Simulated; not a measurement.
# SrCo2P2 (I4/mmm): notebook

The runs below take SrCo2P2 through single point, with PBEsol.

Program: an electronic-structure code. These are calculated values, not measurements. Logs are shortened: lines on timing, memory, paths and dates and some standing lists are left out, and cuts for length are marked.

### Step 1. The crystal as given

The structure is tetragonal, space group I4/mmm (No. 139). The conventional cell has a = 3.794 Å, b = 3.794 Å, c = 11.610 Å, α = 90.00°, β = 90.00°, γ = 90.00°. Around Sr (site symmetry 4/mmm) lie 8 P at 3.18 Å and 8 Co at 3.47 Å. Co (site symmetry -4m2) has 4 P at 2.24 Å as nearest neighbours. P (site symmetry 4mm) has 4 Co at 2.24 Å as nearest neighbours.

### Step 2. Single point, PBEsol, collinear spin, ferromagnetic start

input.yaml reads:

```yaml
crystal:
  lattice:
    - [-1.897, 1.897, 5.805]
    - [1.897, -1.897, 5.805]
    - [1.897, 1.897, -5.805]
  atoms:
    - { symbol: Sr, position: [0.0, 0.0, 0.0] }
    - { symbol: Co, position: [0.25, 0.75, 0.5], spin: 1.5 }
    - { symbol: Co, position: [0.75, 0.25, 0.5], spin: 1.5 }
    - { symbol: P, position: [0.6475, 0.6475, 0.0] }
    - { symbol: P, position: [0.3525, 0.3525, 0.0] }
hamiltonian:
  xc: pbesol
  pseudopotentials: { kind: paw }
magnetization:
  spin_polarized: true
  initial_magnetization: 3.0
  spin_locking: { lock_magnetization: hard }
kpoints:
  mp_grid: { grid: [8, 8, 8] }
scf:
  occupations: { method: fermi_dirac, width: 0.05 }
  lower_state_search: "off"
output:
  forces: true
  stress: true
  eigenvalues: true
```

Potentials or basis: built-in PAW.

Command:

```bash
$ dft run input.yaml --threads 2 --pin off --max-ram 5632MiB --backend cpu --events-out ev --progress --plain --runs-dir out
```

Output:

```text
Warning: output.stress: scf.convergence.dr2_threshold = 1e-7 eV (the SCF's general default) is looser than the 5e-10 eV advised for a printed stress (1e-10 eV for each atom of the cell: 5). What an SCF threshold leaves in a stress goes as its square root, and in the free energy as the threshold itself, and one threshold admits the most on a small cell: of the crystals measured, under no hybrid functional and no lock of the moments, on runs that ended without the residual-converged pass, on stresses that held no estimate of that error, the worst erred by over 100 MPa in a component at 1e-7 eV an atom and by under 5 at 1e-10. Set scf.convergence.dr2_threshold to 5e-10 eV or tighter. The threshold is an SCF's pass mark: one that does not reach it within its budget of iterations ends unconverged, or closes short of it on a stop that the run arms, and scf.convergence.dr2_threshold's page says what that costs each kind of run
Warning: RAYON_NUM_THREADS=2 ignored (pool sized by the plan → 2); use --threads N
basis.fft_grid_basis auto: the FFT boxes are laid along the combinations [[1, 0, 1], [0, 1, 1], [0, 0, 1]] of the cell's own vectors, 3.794, 3.794 and 6.395 Å long. The dense box has 27×27×45 points. Along the cell's own vectors, as sized, it would have 45×45×45, 2.78 times as many. Of the 16 symmetry operations that the crystal satisfies within crystal.symmetry.tolerance (time reversal apart; of a slab, those that keep its plane) the dense box along the cell's own vectors carries 16, and the one as laid loses 12 of those. basis.fft_grid_basis: typed keeps the cell's own vectors: state it where this run's energies or levels are differenced outside the engine with another run's, or held beside a run that keeps those vectors.
Engine: dft, x86_64-unknown-linux-gnu
Pseudopotentials: kind: paw
Pseudopotential: Sr, paw, valence charge 10, recommended cutoff 420 eV (normal), Sr.paw
Pseudopotential: Co, paw, valence charge 17, recommended cutoff 420 eV (normal), Co.paw
Pseudopotential: P, paw, valence charge 5, recommended cutoff 420 eV (normal), P.paw
Functional definition: PBEsol
  exchange = pbesol_x
  correlation = pbesol_c
Crystal: 5 atoms, lattice volume = 83.560 Å³
Basis set: ecut = 420 eV, 1623 PW (Γ), FFT grids on a1+a3, a2+a3, a3, exchange–correlation on 54×54×90 points (8 copies of the dense FFT grid, shifted against one another)
Bands: 35, of which v1, the nominal top of the filled ones, is band 27 counted from 1 (26 counted from 0)
Symmetry: 16 space group operations
Space group: I4/mmm (ITA 139), of the structure as read, at distance tolerance 4.4e-5 Å
Magnetic group: BNS 139.531 (UNI 1191), of the structure as read, at distance tolerance 4.4e-5 Å
k-points: 59 of 512
Non-local potential: Sr, projectors of the file, l = 0: 3, l = 1: 2, l = 2: 2
Non-local potential: Co, projectors of the file, l = 0: 3, l = 1: 2, l = 2: 3, l = 3: 1
Non-local potential: P, projectors of the file, l = 0: 2, l = 1: 2, l = 2: 2
PAW form: soft (Blöchl's): semilocal exchange-correlation on the pseudo side does not see the compensation charge
PAW frozen core: Sr, regenerated for the run's functional, and the local potential with it (the file was generated under x = pbe(κ = 0.804, μ = 0.2195149727645171), c = pbe(β = 0.06672455060314922))
PAW frozen core: Co, regenerated for the run's functional, and the local potential with it (the file was generated under x = pbe(κ = 0.804, μ = 0.2195149727645171), c = pbe(β = 0.06672455060314922))
PAW frozen core: P, regenerated for the run's functional, and the local potential with it (the file was generated under x = pbe(κ = 0.804, μ = 0.2195149727645171), c = pbe(β = 0.06672455060314922))
PAW one-centre angular grid: Sr, 110 points (default); XC on 64 Gauss nodes
PAW one-centre angular grid: Co, 590 points (default); XC on 64 Gauss nodes
PAW one-centre angular grid: P, 110 points (default); XC on 64 Gauss nodes
Initial density: superposition of atomic densities (chi_scale 0.1, normalization cell, long waves kept (reshape's long-wave potential 0.02 eV rms))
Starting moments: Σ|m| = 3 μB on 2 of 5 sites
Initial wavefunctions: pseudopotential atomic-orbital guess
Functional: x = pbesol(κ = 0.804, μ = 0.12345679012345678), c = pbesol(β = 0.046)
SCF iter   1: F=—  HF=-15163.942672 eV  |F-HF|=—  |Δ(HF+E_count)|=         —  Δρ=9.15e-2 (↑8.56e-2 ↓9.15e-2)  dr2=2.13e1  dr2_m=5.56e-2  M=3.000 μB ∫|m|=3.111 μB  β_m=0.30  ethr=3.10e-3  ⟨swp⟩=8.8  Hψ=21778  notcnv=0  defer=2
preconditioner: auto → Kerker (q_TF=auto, 2.537 Å⁻¹)  [metal: Δε(μ)=0.002 eV  Ē_g=9.231 eV  σ=0.050 eV  W_gap=0.01  n_scr=24 (ndim 8)  ℏωp=24.4 eV  f_vac=0.000  D(μ)=6.71/eV (n_scr^D=78)]
spin=Collinear: Kerker preconditioning applied to the charge; magnetization (m = ρ↑ − ρ↓) channel mixes plain (no charge-response kernel on spin).
SCF iter   2: F=—  HF=-15162.640882 eV  |F-HF|=—  |Δ(HF+E_count)|=    1.30e0  Δρ=5.22e-2 (↑3.35e-2 ↓5.22e-2)  dr2=4.04e0  dr2_m=1.20e-1  M=3.000 μB ∫|m|=3.002 μB  β_m=0.25  ethr=3.10e-3  ⟨swp⟩=3.5  Hψ=9812  notcnv=0  defer=155
SCF iter   3: F=—  HF=-15162.167441 eV  |F-HF|=—  |Δ(HF+E_count)|=   4.73e-1  Δρ=1.19e-2 (↑1.10e-2 ↓1.19e-2)  dr2=3.00e-1  dr2_m=3.57e-2  M=3.000 μB ∫|m|=3.028 μB  β_m=0.54  ethr=3.10e-3  ⟨swp⟩=2.1  Hψ=6870  notcnv=0  defer=233
SCF iter   4: F=—  HF=-15162.185300 eV  |F-HF|=—  |Δ(HF+E_count)|=   1.79e-2  Δρ=1.37e-2 (↑5.22e-3 ↓1.37e-2)  dr2=2.26e-1  dr2_m=1.66e-2  M=3.000 μB ∫|m|=3.030 μB  β_m=0.61  ethr=5.55e-4  ⟨swp⟩=3.0  Hψ=7908  notcnv=0  defer=236
SCF iter   5: F=—  HF=-15162.178090 eV  |F-HF|=—  |Δ(HF+E_count)|=   7.21e-3  Δρ=6.80e-3 (↑2.75e-3 ↓6.80e-3)  dr2=6.26e-2  dr2_m=3.55e-3  M=3.000 μB ∫|m|=3.032 μB  β_m=0.75  ethr=4.18e-4  ⟨swp⟩=2.2  Hψ=5156  notcnv=0  defer=234
SCF iter   6: F=—  HF=-15162.171989 eV  |F-HF|=—  |Δ(HF+E_count)|=   6.10e-3  Δρ=1.89e-3 (↑1.89e-3 ↓1.81e-3)  dr2=8.64e-3  dr2_m=1.67e-5  M=3.000 μB ∫|m|=3.035 μB  β_m=0.88  ethr=1.16e-4  ⟨swp⟩=2.1  Hψ=5824  notcnv=0  defer=231
SCF iter   7: F=—  HF=-15162.172113 eV  |F-HF|=—  |Δ(HF+E_count)|=   1.24e-4  Δρ=1.09e-3 (↑1.09e-3 ↓7.85e-4)  dr2=2.53e-3  dr2_m=2.01e-5  M=3.000 μB ∫|m|=3.035 μB  β_m=0.90  ethr=1.60e-5  ⟨swp⟩=1.1  Hψ=4232  notcnv=0  defer=229
SCF iter   8: F=—  HF=-15162.171930 eV  |F-HF|=—  |Δ(HF+E_count)|=   1.83e-4  Δρ=2.28e-4 (↑2.28e-4 ↓1.81e-4)  dr2=8.95e-5  dr2_m=2.14e-5  M=3.000 μB ∫|m|=3.033 μB  β_m=0.95  ethr=4.69e-6  ⟨swp⟩=1.3  Hψ=3963  notcnv=0  defer=229
SCF iter   9: F=—  HF=-15162.171938 eV  |F-HF|=—  |Δ(HF+E_count)|=   8.08e-6  Δρ=1.24e-4 (↑1.24e-4 ↓6.29e-5)  dr2=2.82e-5  dr2_m=3.46e-6  M=3.000 μB ∫|m|=3.033 μB  β_m=0.95  ethr=1.66e-7  ⟨swp⟩=1.7  Hψ=4626  notcnv=0  defer=229
SCF iter  10: F=—  HF=-15162.171937 eV  |F-HF|=—  |Δ(HF+E_count)|=   1.16e-6  Δρ=3.53e-5 (↑3.02e-5 ↓3.53e-5)  dr2=3.02e-6  dr2_m=2.04e-8  M=3.000 μB ∫|m|=3.032 μB  β_m=0.98  ethr=5.22e-8  ⟨swp⟩=2.0  Hψ=5093  notcnv=0  defer=229
SCF iter  11: F=-15162.171937 eV  HF=-15162.171937 eV  |F-HF|=1.40e-8  |Δ(HF+E_count)|=   9.38e-8  Δρ=3.12e-6 (↑2.74e-6 ↓3.12e-6)  dr2=3.54e-8  dr2_m=9.09e-10  M=3.000 μB ∫|m|=3.032 μB  ethr=1.85e-10  ⟨swp⟩=12.4  Hψ=22207  notcnv=0
SCF 1 converged in 11 iterations: F = -15162.171937 eV  dr2 = 3.54e-8
SCF converged after 11 iterations
Stability checked in part: among states of this total moment the steps that led to this state did not find it unstable. No probe was made; neither looks for a lower state of another moment (fixed_total_moment; see scf.lower_state_search)
Magnetization: 3.0000 μB (28.5000 up, 25.5000 down)
Absolute magnetization: 3.0331 μB (∫|ρ↑−ρ↓|, with the PAW one-centre terms)
Spin contamination: 0.0293 ħ² per cell (⟨S²⟩ above its minimum at these occupations)
Per-site moments (μB) at R_I (Å): [(0.08238527475083199, 1.312877315604548), (1.1640394478156009, 0.9237392503755983), (1.1640394478156006, 0.9237392503755983), (0.07303994728483769, 0.9237392503755987), (0.0730399472848377, 0.9237392503755983)]
Free energy (F): -15162.171937 eV
Harris-Foulkes:  -15162.171937 eV  (|F-HF|=1.40e-8)
Internal energy: -15162.138366 eV  (E = F + TS)
E sigma→0 (E₀):  -15162.155152 eV
Entropy (-TS):   -0.033570 eV (-6.714 meV/atom)
Fermi energy:    11.810986 (↑ 12.259051, ↓ 11.362921) eV
--- Per-component energies (eV) ---
  E_band       = -723.816055
  E_kinetic    = 1300.267664
  E_local      = -9853.389048  (includes V_loc(G=0)·N_el)
  E_nonlocal   = 1186.650425
  E_hartree    = 4187.488845
  E_xc         = -611.952878
  E_vxc        = -695.677248  (∫ρ·V_xc dr)
  E_paw        = -6721.076306  (= ΣΔE_a)
  E_vpaw       = -1036.649251  (= ΣTr[D̂ρ^β])
  E_aug_tail   = 0.000115  (compensation charges beyond the density's cutoff)
  E_ewald      = -4650.730562
  E_core_change = 0.603378  (= ΣΔE_core)
  E_smearing   = -0.033570  (= −TS)
  E_closure    = 0.000000  (closes the sum)
  Σ components = -15162.171937   (vs F -15162.171937, Δ=0.00e0)
--- Forces (eV/Å), atoms counted from 1 ---
  atom   1  Sr     0.00000000     0.00000000     0.00000000
  atom   2  Co     0.00000000    -0.00000000    -0.00000000
  atom   3  Co    -0.00000000     0.00000000     0.00000000
  atom   4  P     -0.00000000     0.00000000     0.48516954
  atom   5  P      0.00000000     0.00000000    -0.48516954
  max |Σ_I F_I| component: 5.55e-17 eV/Å
--- Stress (GPa, compression-positive) ---
       -2.655463      -0.000000       0.000000
       -0.000000      -2.655463       0.000000
        0.000000       0.000000      -5.466153
  P = ⅓ Tr σ = -3.5924 GPa (-35.924 kbar)
--- Band table (eV; the first three rows and the last of 118) ---
  k-point 0 ↑: bands = ["-83.5775", "-83.5637", "-47.0920", "-47.0920", "-47.0188", "-47.0188", "-46.9032", "-46.8875", "-23.1125", "-5.2653", "-5.0940", "-5.0940", "-0.7073", "1.5472", "5.9362", "7.4071", "7.5838", "7.5838", "8.1294", "8.5086", "8.5086", "9.8499", "9.9931", "10.4009", "10.7489", "10.7489", "10.9057", "12.6259", "13.7380", "13.7380", "14.6426", "15.1829", "15.9604", "16.3073", "16.7226"]
  k-point 1 ↑: bands = ["-83.5766", "-83.5647", "-47.0933", "-47.0803", "-47.0308", "-47.0177", "-46.9020", "-46.8887", "-23.1049", "-5.2387", "-5.1730", "-5.1454", "-0.4280", "1.5175", "6.2207", "7.2492", "7.5519", "7.6698", "7.9522", "8.2897", "8.5238", "9.7904", "10.0218", "10.2428", "10.2712", "10.4776", "11.2329", "12.1265", "12.7897", "14.2625", "14.6092", "15.8834", "16.5466", "16.9034", "16.9964"]
  k-point 2 ↑: bands = ["-83.5742", "-83.5672", "-47.0964", "-47.0599", "-47.0520", "-47.0153", "-46.8992", "-46.8914", "-23.0867", "-5.3187", "-5.2672", "-5.1800", "0.2488", "1.4933", "6.2770", "6.8564", "7.2459", "7.8926", "7.9860", "8.4221", "8.5605", "9.5297", "9.8306", "9.9512", "9.9573", "10.0358", "11.3317", "11.4919", "12.1195", "13.3798", "15.7491", "16.0282", "16.0380", "16.1955", "16.8946"]
  k-point 58 ↓: bands = ["-82.2033", "-82.1888", "-45.7174", "-45.7174", "-45.6400", "-45.6400", "-45.6316", "-45.6149", "-23.0688", "-5.2645", "-5.0259", "-5.0259", "-0.0714", "1.0806", "6.8008", "7.9761", "8.1298", "8.1298", "8.9166", "8.9166", "9.3071", "10.5765", "11.4270", "11.4414", "11.8200", "11.8200", "12.2830", "12.4517", "13.6738", "14.4293", "14.4293", "15.5338", "16.9611", "17.5888", "17.9197"]
```

Wall time 11 s (2 threads of Intel Xeon Platinum 8375C at 2.90GHz (Ice Lake), shared host); peak memory 0.56 GiB.

Results:

```yaml
Free_energy: -15162.1719 eV
Pressure: -3.6 GPa
Largest_force: 0.485 eV/Å
Net_moment: 3.00 μB per cell
Absolute_moment: 3.03 μB per cell
Site_moments: Sr +0.08; Co +1.16; P +0.07 μB
```

Forces in eV/Å, atoms in the order of the input:
```
Sr   0.000  0.000  0.000
Co   0.000  0.000  0.000
Co   0.000  0.000  0.000
P    0.000  0.000  0.485
P    0.000  0.000 -0.485
```

Caveat: the total moment is fixed, so each spin has its own Fermi level; the PAW data sets come from PBE, with cores solved anew for the run's functional, which leaves a small shift of forces and pressure; the thresholds are loose for stress.

### Step 3. Single point, PBEsol, collinear spin, ferromagnetic start

Changes to input.yaml since step 2:

```diff
@@ -7,4 +7,4 @@
     - { symbol: Sr, position: [0.0, 0.0, 0.0] }
-    - { symbol: Co, position: [0.25, 0.75, 0.5], spin: 1.5 }
-    - { symbol: Co, position: [0.75, 0.25, 0.5], spin: 1.5 }
+    - { symbol: Co, position: [0.25, 0.75, 0.5], spin: 2.0 }
+    - { symbol: Co, position: [0.75, 0.25, 0.5], spin: 2.0 }
     - { symbol: P, position: [0.6475, 0.6475, 0.0] }
@@ -16,3 +16,3 @@
   spin_polarized: true
-  initial_magnetization: 3.0
+  initial_magnetization: 4.0
   spin_locking: { lock_magnetization: hard }
@@ -27 +27,5 @@
   eigenvalues: true
+  write_density: true
+  write_potential: true
+  elf: true
+  volumetric_format: npy
```

Potentials or basis: built-in PAW.

Command:

```bash
$ dft run input.yaml --threads 2 --pin off --max-ram 5632MiB --backend cpu --events-out ev --progress --plain --runs-dir out
```

Wall time 15 s (2 threads of Intel Xeon Platinum 8375C at 2.90GHz (Ice Lake), shared host); peak memory 0.58 GiB.

It converged, with:

```
Free energy     : -15161.6410 eV
Pressure        : -1.0 GPa
Largest force   : 0.107 eV/Å
Net moment      : 4.00 μB per cell
Absolute moment : 4.01 μB per cell
Site moments    : Sr +0.11; Co +1.49; P +0.13 μB
```

Forces in eV/Å, atoms in the order of the input:
```
Sr   0.000  0.000  0.000
Co   0.000  0.000  0.000
Co   0.000  0.000  0.000
P    0.000  0.000 -0.107
P    0.000  0.000  0.107
```

Stress tensor (GPa, compression positive):
```
-0.04  0.00  0.00
 0.00 -0.04  0.00
 0.00  0.00 -2.87
```

Caveat: the total moment is fixed, so each spin has its own Fermi level; the PAW data sets come from PBE, with cores solved anew for the run's functional, which leaves a small shift of forces and pressure; the thresholds are loose for stress.

### Step 4. Single point, PBEsol, collinear spin, ferromagnetic start

input.yaml reads:

```yaml
crystal:
  lattice:
    - [-1.897, 1.897, 5.805]
    - [1.897, -1.897, 5.805]
    - [1.897, 1.897, -5.805]
  atoms:
    - { symbol: Sr, position: [0.0, 0.0, 0.0] }
    - { symbol: Co, position: [0.25, 0.75, 0.5], spin: 2.5 }
    - { symbol: Co, position: [0.75, 0.25, 0.5], spin: 2.5 }
    - { symbol: P, position: [0.6475, 0.6475, 0.0] }
    - { symbol: P, position: [0.3525, 0.3525, 0.0] }
hamiltonian:
  xc: pbesol
  pseudopotentials: { kind: paw }
magnetization:
  spin_polarized: true
  initial_magnetization: 5.0
  spin_locking: { lock_magnetization: hard }
kpoints:
  mp_grid: { grid: [8, 8, 8] }
scf:
  occupations: { method: fermi_dirac, width: 0.05 }
  lower_state_search: "off"
output:
  forces: true
  stress: true
  eigenvalues: true
```

Command:

```bash
$ dft run input.yaml --threads 2 --pin off --max-ram 5632MiB --backend cpu --events-out ev --progress --plain --runs-dir out
```

Run time: 14 s. Hardware: 2 threads of Intel Xeon Platinum 8375C at 2.90GHz (Ice Lake), shared host; peak memory 0.57 GiB.

It converged, with:

```
Free energy     : -15160.8908 eV
Pressure        : 2.3 GPa
Largest force   : 0.718 eV/Å
Net moment      : 5.00 μB per cell
Absolute moment : 5.01 μB per cell
Site moments    : Sr +0.13; Co +1.78; P +0.21 μB
```

Forces in eV/Å, atoms in the order of the input:
```
Sr   0.000  0.000  0.000
Co   0.000  0.000  0.000
Co   0.000  0.000  0.000
P    0.000  0.000 -0.718
P    0.000  0.000  0.718
```

Stress tensor (GPa, compression positive):
```
3.17 0.00 0.00
0.00 3.17 0.00
0.00 0.00 0.64
```

Caveat: the total moment is fixed, so each spin has its own Fermi level; the PAW data sets come from PBE, with cores solved anew for the run's functional, which leaves a small shift of forces and pressure; the thresholds are loose for stress.

### Step 5. Single point, PBEsol, collinear spin, ferromagnetic start

Changes to input.yaml since step 4:

```diff
@@ -7,4 +7,4 @@
     - { symbol: Sr, position: [0.0, 0.0, 0.0] }
-    - { symbol: Co, position: [0.25, 0.75, 0.5], spin: 2.5 }
-    - { symbol: Co, position: [0.75, 0.25, 0.5], spin: 2.5 }
+    - { symbol: Co, position: [0.25, 0.75, 0.5], spin: 3.0 }
+    - { symbol: Co, position: [0.75, 0.25, 0.5], spin: 3.0 }
     - { symbol: P, position: [0.6475, 0.6475, 0.0] }
@@ -16,3 +16,3 @@
   spin_polarized: true
-  initial_magnetization: 5.0
+  initial_magnetization: 6.0
   spin_locking: { lock_magnetization: hard }
```

Command:

```bash
$ dft run input.yaml --threads 2 --pin off --max-ram 5632MiB --backend cpu --events-out ev --progress --plain --runs-dir out
```

Run time: 11 s. Hardware: 2 threads of Intel Xeon Platinum 8375C at 2.90GHz (Ice Lake), shared host; peak memory 0.57 GiB.

Results (log left out):

```
Free energy     : -15159.7980 eV
Pressure        : 6.3 GPa
Largest force   : 1.349 eV/Å
Net moment      : 6.00 μB per cell
Absolute moment : 6.00 μB per cell
Site moments    : Sr +0.16; Co +2.03; P +0.31 μB
```

Forces on the atoms (eV/Å):
```
Sr   0.000  0.000  0.000
Co   0.000  0.000  0.000
Co   0.000  0.000  0.000
P    0.000  0.000 -1.349
P    0.000  0.000  1.349
```

Stress tensor (GPa, compression positive):
```
6.66 0.00 0.00
0.00 6.66 0.00
0.00 0.00 5.68
```

Caveat: the total moment is fixed, so each spin has its own Fermi level; the PAW data sets come from PBE, with cores solved anew for the run's functional, which leaves a small shift of forces and pressure; forces of over 1 eV/Å show positions far from the minimum, so gaps and moduli don't describe the material at rest; the thresholds are loose for stress.

### Step 6. Single point, PBEsol, collinear spin, ferromagnetic start

Changes to input.yaml since step 5:

```diff
@@ -7,4 +7,4 @@
     - { symbol: Sr, position: [0.0, 0.0, 0.0] }
-    - { symbol: Co, position: [0.25, 0.75, 0.5], spin: 3.0 }
-    - { symbol: Co, position: [0.75, 0.25, 0.5], spin: 3.0 }
+    - { symbol: Co, position: [0.25, 0.75, 0.5], spin: 4.0 }
+    - { symbol: Co, position: [0.75, 0.25, 0.5], spin: 4.0 }
     - { symbol: P, position: [0.6475, 0.6475, 0.0] }
@@ -16,3 +16,3 @@
   spin_polarized: true
-  initial_magnetization: 6.0
+  initial_magnetization: 8.0
   spin_locking: { lock_magnetization: hard }
@@ -27 +27,5 @@
   eigenvalues: true
+  write_density: true
+  write_potential: true
+  elf: true
+  volumetric_format: npy
```

Potentials or basis: built-in PAW.

Command:

```bash
$ dft run input.yaml --threads 2 --pin off --max-ram 5632MiB --backend cpu --events-out ev --progress --plain --runs-dir out
```

Wall time 21 s (2 threads of Intel Xeon Platinum 8375C at 2.90GHz (Ice Lake), shared host); peak memory 0.59 GiB.

The run converged. Its results:

| Quantity | Value |
| --- | --- |
| Free energy | -15155.8223 eV |
| Pressure | 13.7 GPa |
| Largest force | 1.907 eV/Å |
| Net moment | 8.00 μB per cell |
| Absolute moment | 8.00 μB per cell |
| Site moments | Sr +0.39; Co +2.37; P +0.45 μB |

Forces in eV/Å, atoms in the order of the input:
```
Sr   0.000  0.000  0.000
Co   0.000  0.000  0.000
Co   0.000  0.000  0.000
P    0.000  0.000 -1.907
P    0.000  0.000  1.907
```

Stress tensor (GPa, compression positive):
```
13.22  0.00  0.00
 0.00 13.22  0.00
 0.00  0.00 14.72
```

Caveat: the total moment is fixed, so each spin has its own Fermi level; the PAW data sets come from PBE, with cores solved anew for the run's functional, which leaves a small shift of forces and pressure; forces of over 1 eV/Å show positions far from the minimum, so gaps and moduli don't describe the material at rest; the thresholds are loose for stress.

### Step 7. Overview

```csv
fixed moment (μB),pressure (GPa),moment (μB),largest force (eV/Å)
3.0,-3.6,3.00,0.49
4.0,-1.0,4.00,0.11
5.0,2.3,5.00,0.72
6.0,6.3,6.00,1.35
8.0,13.7,8.00,1.91
```

Alike in all rows: task single point; level PBEsol; potentials or basis built-in PAW; spin collinear, ferromagnetic start; cell as given; k mesh 8 × 8 × 8; cutoff (eV) 420; smearing fermi-dirac 0.05 eV.

Caveats: the total moment is fixed, so each spin has its own Fermi level; the PAW data sets come from PBE, with cores solved anew for the run's functional, which leaves a small shift of forces and pressure; the thresholds are loose for stress; forces of over 1 eV/Å show positions far from the minimum, so gaps and moduli don't describe the material at rest (some runs).

Absolute energies hang on the potentials; compare differences alone.
